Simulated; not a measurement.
AgB₂: enthalpy against pressure

AgB₂, P6/mmm, a = 3.022 Å, c = 4.057 Å. The structure is a COD entry; whether it is the stable form wasn't checked. The program: PBE, PAW, 420 eV, Γ-centred 18×18×10 mesh on 3 atoms, Gaussian smearing 0.10 eV; no spin polarisation. Cell and atoms are relaxed at each pressure, and no other structure is tried, so the rows at high pressure may lie past a change of phase. y is the enthalpy over the state at zero pressure; there V0 = 10.699 Å³/atom. The pressures are the targets, met within 0.06 GPa.

| P (GPa) | y (eV/atom) |
| --- | --- |
| -3.0 | -0.2026 |
| 0.0 | 0.0000 |
| 3.0 | 0.1982 |
| 8.0 | ? |
| 15.0 | 0.9563 |
| 30.0 | 1.8450 |
| 60.0 | 3.4862 |

Problem. Fit y = c1 P + c2 P² + c3 P³ to the other rows, say what c1 and c2 mean, and predict the missing value.

Solution. Least squares on the rows shown. y = 0.066550 P − 0.00019663 P² + 9.3110×10⁻⁷ P³. Since dH/dP = V, c1 is V0: 0.066550 eV/GPa × 160.2 = 10.661 Å³ against 10.699; c2 = −V0/(2B0) gives B0 = 169 GPa, where a Birch–Murnaghan fit to the volumes of the same runs (not shown) gives 140 GPa: a cubic over this range folds the higher terms into c2. At P = 8.0 the fit asked for gives 0.5203 eV/atom. The run gave 0.5203 eV/atom, the same to the digits shown.

The mesh isn't the same in all rows (18×18×10, 18×18×12).

Cost: 7 of the runs behind this (inputs of 3 atoms) needed 28 to 51 s of wall time each (median 32 s), on one thread of Arm Neoverse V1 or Intel Xeon at 2.5 GHz (Skylake/Cascade Lake). Of these: PBE cell relaxation, 48 s. The hosts were shared with other jobs. The program was a development build.
